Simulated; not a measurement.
## Structures of VSe2: which is lowest?

Plane-wave DFT with scalar-relativistic PAW potentials, cutoff 420 eV, Γ-centred meshes chosen by cell and gap, Gaussian smearing with energies taken to zero width. Every cell was relaxed (cell and atoms) in a run of its own, within the symmetry of its start. Functional: PBE.

Relaxed structures (starts from databases or built by putting these elements on another compound's sites):
A. P6_3/mmc, 6 atoms in the computed cell, a = 3.341 Å, c = 14.318 Å; sites (symmetry × multiplicity) V -6m2 × 2, Se 3m. × 4; start: built
B. R3m, 3 atoms in the computed cell, a = 3.339 Å, c = 21.831 Å; sites (symmetry × multiplicity) V 3m × 3, Se 3m × 3 + 3m × 3; start: built
C. P-3m1, 3 atoms in the computed cell, a = 3.344 Å, c = 7.063 Å; sites (symmetry × multiplicity) V -3m. × 1, Se 3m. × 2; start: database

Rank them by energy. Could pressure change the order?

| structure | group | E − E(lowest) (meV/atom) | V (Å³/atom) | gap on mesh (eV) |
| --- | --- | --- | --- | --- |
| B | R3m | 0.0 | 23.43 | 0.07 |
| A | P6_3/mmc | 0.1 | 23.06 | 0.00 |
| C | P-3m1 | 14.7 | 22.80 | 0.00 |

B and A are level within the 5 meV/atom that separate runs leave open. The two lowest differ in volume by under 3 %, too little for a first-order estimate of what pressure does to that pair (other pairs aren't weighed here). Other structures may lie lower than all of these, and vibrations aren't counted.

Moments started parallel, and an antiferromagnetic order may lie lower. Each cell of VSe2 holds layers, and where no dispersion correction was added their binding is poorly described. Magnetic cells started from one order each; another order can shift an energy by tens of meV per atom.

Time and hardware: 3 timed runs behind this (PBE cell relaxation; inputs of 3 to 6 atoms) took 3 to 7.3 min of wall time each, on one thread of various Arm Neoverse and Intel Xeon processors. Launch command: `dft run input.yaml --threads 1 --pin off --max-ram 2560MiB --backend cpu --events-out ev --progress --plain --runs-dir out`. The hosts were shared with other jobs. The program was a development build.
